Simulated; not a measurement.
Crystal: NiO2.

```
CELL_PARAMETERS angstrom
2.79878 0.00000 0.00000
-1.39939 2.42382 0.00000
0.00000 0.00000 4.61827
ATOMIC_POSITIONS crystal
Ni 0.00000 0.00000 0.50000
O 0.33333 0.66667 0.29396
O 0.66667 0.33333 0.70604
```

The cell comes from a database or a generator and needn't be the stable form of this composition.

Base run:

```yaml
Program: an electronic-structure code
Functional: PBEsol
Potentials_or_basis: built-in PAW
Cutoff: "420 eV (not typed: the program's choice for these potentials)"
k_mesh: 11 × 11 × 6
Occupations: fermi-dirac, width 0.05 eV
Spin: collinear spin, ferromagnetic start
Starting_moments: "[1.0, 0.0, 0.0] μB"
```

Its results: band gap on the k mesh 0.89 eV, indirect (least direct gap 1.15 eV); pressure -4.6 GPa; net moment 0.00 μB per cell; largest force 0.475 eV/Å.

Question: The run is repeated on the same cell with these changes: functional from PBEsol to PBE; occupations from fermi-dirac, width 0.05 eV to gaussian, width 0.03 eV. What comes out?

Answer: Band gap on the k mesh 0.96 eV, indirect (least direct gap 1.22 eV); pressure 2.9 GPa; net moment 0.00 μB per cell; largest force 0.042 eV/Å.

Caveats: the starting moments weren't kept; the PAW data sets come from PBE, with cores solved anew for the run's functional, which leaves a small shift of forces and pressure (some runs); odd divisions of the mesh miss points on the zone boundary, where band edges often lie, so the gap on the mesh can be too wide (some runs).

A k mesh can miss the band edges.

Wall times with 3 atoms in the input: PBE single point, 20 s; PBEsol band structure, 30 s. They ran on 2 threads of Intel Xeon at 2.5 GHz (Skylake/Cascade Lake). Launch command: `dft run input.yaml --threads 2 --pin off --max-ram 5632MiB --backend cpu --events-out ev --progress --plain --runs-dir out`. This isn't a like-for-like benchmark. The hosts were shared, and the program was a development build.
